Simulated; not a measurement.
The system is BaP2Rh2.

```
CELL_PARAMETERS angstrom
-1.97503 1.97503 6.39543
1.97503 -1.97503 6.39543
1.97503 1.97503 -6.39543
ATOMIC_POSITIONS crystal
Ba 0.00000 0.00000 0.00000
Rh 0.25000 0.75000 0.50000
Rh 0.75000 0.25000 0.50000
P 0.34907 0.34907 0.00000
P 0.65093 0.65093 0.00000
```

The cell is a database's computed one.

Base run:

| Quantity | Value |
| --- | --- |
| Program | unnamed code |
| Functional | r2SCAN |
| Potentials or basis | built-in PAW |
| Cutoff | 500 eV (not typed: the program's choice for these potentials) |
| k mesh | 9 × 9 × 9 |
| Occupations | fermi-dirac, width 0.05 eV |
| Spin | no spin polarisation |

Its results: band gap on the k mesh none (metal or under the smearing width); pressure -0.5 GPa; largest force 0.039 eV/Å.

The run is repeated on the same cell with these changes: functional from r2SCAN to BLYP; cutoff from 500 eV (not typed: the program's choice for these potentials) to 420 eV (not typed: the program's choice for these potentials). What comes out?

Band gap on the k mesh none (metal or under the smearing width); pressure 7.9 GPa; largest force 0.766 eV/Å.

Caveats: spin-orbit coupling is left out, which moves the levels of the heavy elements; the PAW data sets come from PBE, with cores solved anew for the run's functional, which leaves a small shift of forces and pressure.

Wall-clock times with 5 atoms in the input: BLYP band structure, 5 s; r2SCAN band structure, 9.7 s. They ran on 2 threads of AMD EPYC 9R45 (Zen 5). Launch command: `dft run input.yaml --threads 2 --pin off --max-ram 5632MiB --backend cpu --events-out ev --progress --plain --runs-dir out`. Each time covers all that its run computed. The hosts were shared with other jobs. The program was a development build.
